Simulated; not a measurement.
A sound run on Fe (P63/mmc), total moment held at 0.2 μB (DFT, PBEsol, PAW with the program's default frozen-core files, scalar-relativistic):

```yaml
crystal:
  lattice:
    - [2.347, 0.0, 0.0]
    - [-1.1735, 2.0325616227, 0.0]
    - [0.0, 0.0, 3.797]
  atoms:
    - { symbol: Fe, position: [0.3333333333, 0.6666666667, 0.25], spin: 0.1 }
    - { symbol: Fe, position: [0.6666666667, 0.3333333333, 0.75], spin: 0.1 }
magnetization:
  spin_polarized: true
  initial_magnetization: 0.2
  spin_locking: { lock_magnetization: hard }
kpoints:
  mp_grid: { grid: [14, 14, 8] }
scf:
  occupations: { method: fermi_dirac, width: 0.1 }
  lower_state_search: "off"
hamiltonian:
  xc: pbesol
  pseudopotentials: { kind: paw }
output:
  forces: true
  stress: true
  eigenvalues: true
```

It converged in 9 iterations. Site moments (μB): Fe1 0.10, Fe2 0.10. Cell moment 0.20 μB. Pressure 31.74 GPa.

The input is then changed, output keys apart:

```diff
+  symmetry: { detect: false }
-  mp_grid: { grid: [14, 14, 8] }
+  mp_grid: { grid: [9, 9, 5] }
```

Q: How does the run end?

A: Self-consistency was reached. Free energy -8897.6554 eV against -8897.6361 eV, cell moment 0.20 μB, pressure 31.33 GPa. These settings were drawn wide on purpose, so the numbers show their effect and aren't offered as converged values.
```
Warning: output.stress: scf.convergence.dr2_threshold = 1e-7 eV (the SCF's general default) is looser than the 2e-10 eV advised for a printed stress (1e-10 eV for each atom of the cell: 2). What an SCF threshold leaves in a stress goes as its square root, and in the free energy as the threshold itself, and one threshold admits the most on a small cell: of the crystals measured, under no hybrid fun …
Engine: dft
Pseudopotentials: kind: paw
Pseudopotential: Fe, paw, valence charge 16, recommended cutoff 420 eV (normal), Fe.paw
Functional definition: PBEsol
  exchange = pbesol_x
  correlation = pbesol_c
Crystal: 2 atoms, lattice volume = 18.113 Å³
Basis set: ecut = 420 eV, 337 PW (Γ), exchange–correlation on 32×32×54 points (8 copies of the dense FFT grid, shifted against one another)
Bands: 21, of which v1, the nominal top of the filled ones, is band 16 counted from 1 (15 counted from 0)
Symmetry: 1 space group operations
k-points: 203 of 405 (time reversal used)
Non-local potential: Fe, projectors of the file, l = 0: 3, l = 1: 2, l = 2: 3, l = 3: 1
PAW form: soft (Blöchl's): semilocal exchange-correlation on the pseudo side does not see the compensation charge
PAW frozen core: Fe, regenerated for the run's functional, and the local potential with it (the file was generated under x = pbe(κ = 0.804, μ = 0.2195149727645171), c = pbe(β = 0.06672455060314922))
PAW one-centre angular grid: Fe, 590 points (default); XC on 64 Gauss nodes
Initial density: superposition of atomic densities (chi_scale 0.1, normalization cell)
Starting moments: Σ|m| = 0.2 μB on 2 of 2 sites
[...]
  E_core_change = 0.358403  (= ΣΔE_core)
  E_smearing   = -0.060730  (= −TS)
  E_closure    = 0.000000  (closes the sum)
  Σ components = -8897.655430   (vs F -8897.655430, Δ=0.00e0)
--- Forces (eV/Å), atoms counted from 1 ---
  atom   1  Fe     0.00000001    -0.00000001    -0.00001594
  atom   2  Fe    -0.00000000     0.00000000     0.00001593
  max |Σ_I F_I| component: 1.20e-8 eV/Å
--- Stress (GPa, compression-positive) ---
       35.743002       0.000000      -0.000000
        0.000000      35.743002       0.000000
       -0.000000       0.000000      22.504707
  P = ⅓ Tr σ = 31.3302 GPa (313.302 kbar)
--- Band table (eV; the first three rows and the last of 406) ---
  k-point 0 ↑: bands = ["-63.1526", "-62.9486", "-29.7220", "-28.9315", "-28.9315", "-28.8066", "-28.8066", "-28.7919", "14.3228", "18.2880", "22.0333", "22.0503", "22.0503", "22.5735", "22.5735", "23.1542", "23.1542", "24.2518", "24.8912", "24.8912", "33.6983"]
  k-point 1 ↑: bands = ["-63.1332", "-62.9681", "-29.6361", "-28.9196", "-28.9196", "-28.8838", "-28.8186", "-28.8186", "14.7986", "18.2293", "21.8626", "21.9298", "21.9298", "22.4060", "22.4060", "23.0667", "23.5034", "23.5034", "24.8614", "24.8614", "35.6484"]
  k-point 2 ↑: bands = ["-63.0823", "-63.0193", "-29.4084", "-29.1212", "-28.8884", "-28.8884", "-28.8499", "-28.8499", "16.0866", "17.5828", "21.5205", "21.6433", "21.8876", "21.8876", "22.0859", "22.0859", "24.1356", "24.1356", "24.6414", "24.6414", "39.6974"]
  k-point 202 ↓: bands = ["-62.8506", "-62.7813", "-29.4596", "-29.3354", "-29.1427", "-29.0046", "-28.8764", "-28.8242", "18.5736", "19.3244", "19.8862", "20.7241", "21.9025", "22.5966", "22.8716", "24.4163", "24.8451", "25.1885", "26.2179", "30.5827", "35.1150"]
```

Run times: of two timed runs behind this (inputs of 2 atoms), the shorter took 7.1 s of wall time and the longer 37 s, on one thread of Arm Neoverse V1. Launch command: `dft run input.yaml --threads 1 --pin off --max-ram 3072MiB --backend cpu --events-out ev --progress --plain --runs-dir out`. The hosts were shared with other jobs. The program was a development build.
